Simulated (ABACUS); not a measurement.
## LaSb under changes of volume

One of the cells (34.170 Å³/atom); the others are scaled copies at fixed shape and fractional positions:

```xyz
2
Lattice="0.0000 3.2450 3.2450 3.2450 0.0000 3.2450 3.2450 3.2450 0.0000" Properties=species:S:1:pos:R:3 pbc="T T T"
La    0.0000    0.0000    0.0000
Sb    3.2450    3.2450    3.2450
```

- Program: ABACUS 3.10.1
- Functional: PBE
- Potentials or basis: PseudoDojo NC SR 0.4.1 PBE standard
- Cutoff: 1510 eV
- Density cutoff: 6041 eV
- Basis: plane waves
- k mesh: 7 × 7 × 7
- Occupations: fermi-dirac, width 0.05 eV
- Spin: no spin polarisation

```csv
volume (Å³/atom),energy over the lowest point (meV/atom),pressure (GPa)
32.120,47.49,5.5
32.803,27.01,4.0
33.487,12.66,2.7
34.170,?,?
34.853,0.00,0.4
35.537,0.63,-0.6
36.220,5.29,-1.5
```

What does the run at 34.170 Å³/atom give?

Energy over the lowest point 3.84 meV/atom; pressure 1.5 GPa.

Worked out: A Birch-Murnaghan fit of order 3 (a polynomial in V^(-2/3)) to the other rows has its minimum at 35.09 Å³/atom with B0 = V·E''(V) = 52 GPa and B' = 4.4. It gives 3.85 meV/atom at 34.170 Å³/atom, against the run's 3.84, and -dE/dV = 1.5 GPa, against 1.5.

Energies are extrapolated to zero smearing.

Timing: 7 timed runs behind this (PBE equation of state; inputs of 2 atoms) took 25 to 32 s of wall time each (median 28 s), on 4 MPI ranks of Intel Xeon Platinum 8375C (Ice Lake). Launch command: `OMP_NUM_THREADS=1 mpirun -np 4 abacus > log`. The hosts were shared, so the times are rough.
